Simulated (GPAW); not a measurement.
A run of GPAW 26.7.0 is set up as follows.

Contents of run.py:

```python
from ase.filters import FrechetCellFilter
from ase.io import read, write
from ase.optimize import BFGS
from gpaw import GPAW, PW

atoms = read('BeS.xyz')

calc = GPAW(mode=PW(800),
            xc='LDA',
            kpts={'size': (9, 9, 9), 'gamma': True},
            occupations={'name': 'fermi-dirac', 'width': 0.05},
            nbands=11,
            convergence={'density': 1e-05, 'forces': 0.0001},
            maxiter=150,
            txt='gpaw.txt')
atoms.calc = calc
opt = BFGS(FrechetCellFilter(atoms), trajectory='relax.traj', logfile='-')
done = opt.run(fmax=0.02, steps=60)
calc.write('gs.gpw')
write('result.traj', atoms)
print('Converged:', done)
print('Cell:', atoms.cell.cellpar().round(4))
print('Volume:', round(atoms.get_volume(), 4))
print(atoms.get_scaled_positions().round(5))
```

The input BeS.xyz:

```xyz
2
Lattice="0.0000000000 2.4250000000 2.4250000000 2.4250000000 0.0000000000 2.4250000000 2.4250000000 2.4250000000 0.0000000000" Properties=species:S:1:pos:R:3 pbc="T T T"
S      3.6375000000      3.6375000000      3.6375000000
Be     0.0000000000      0.0000000000      0.0000000000
```

Potentials or basis: the program's PAW data sets (release 1.2.1) made for this functional, pw.

Command:

```sh
$ OMP_NUM_THREADS=1 python run.py
```

**Question.** Predict the band gap on the k mesh.

**Answer.** 2.93 eV, indirect (least direct gap 5.49 eV).

**Question.** Estimate the relaxed volume.

**Answer.** 13.87 Å³/atom.

Final structure:
```
S Be
1.0
     0.00000    2.40270    2.40270
     2.40270    0.00000    2.40270
     2.40270    2.40270    0.00000
S Be
1 1
Cartesian
  3.6041 3.6041 3.6041
  0.0000 0.0000 0.0000
```

Caveat: the real-space grid changes only in steps as the cell moves; an odd mesh through Γ misses points on the zone boundary, where band edges often lie. Zero-point motion and thermal expansion aren't in these numbers.

Timing: the LDA cell relaxation behind this (2 atoms in its input) took 34 s of wall time on one thread of Arm Neoverse V1. The host was shared with other jobs, which can slow a run.
